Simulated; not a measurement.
MgBr2 (started from an entry of an open crystallographic database), relaxed with r2SCAN+rVV10: space group P-3m1 (No. 164), trigonal; a = 3.827 Å, c = 6.270 Å in the conventional setting, 26.51 Å³ an atom. Around Mg lie 6 Br at 2.67 Å; around Br lie 3 Mg at 2.67 Å. One-shot G0W0@r2SCAN on a 6×6×4 mesh (contour deformation, no spin-orbit coupling), from an r2SCAN gap of 5.204 eV over the mesh points (the G0W0 gap is direct on the mesh); the number N of bands summed and the screening cutoff rise together. (Simulation; spin polarisation is off.)

```csv
N,cutoff (eV),1000/N,G0W0 gap (eV)
192,100,5.208,6.836
448,180,2.232,6.995
```

Q: Lay a straight line in 1000/N through these rows.

A: The slope is -0.0534 eV per unit of 1000/N and the intercept 7.114 eV.

Q: Predict the gap at N = 858 (260 eV).

A: 7.114 + (-0.0534) × 1.166 = 7.052 eV; the run gives 7.047 eV, -0.005 eV from the line.

Q: With that run's result added, what limit do the last two rows suggest?

A: Their slope is (7.047 − 6.995)/(1.166 − 2.232) = -0.0488, which meets 1/N = 0 at 7.10 eV, against 7.114 eV from the first line. The two lines nearly agree; the k mesh isn't extrapolated.

The runs are scalar-relativistic, without spin-orbit coupling.

Cost: 3 timed runs behind this (inputs of 3 atoms) took 88 s to 2.1 min of wall time each, on one NVIDIA H100 GPU, with 2 threads of AMD EPYC 7R13 (Zen 3). The hosts were shared, and the program was a development build.
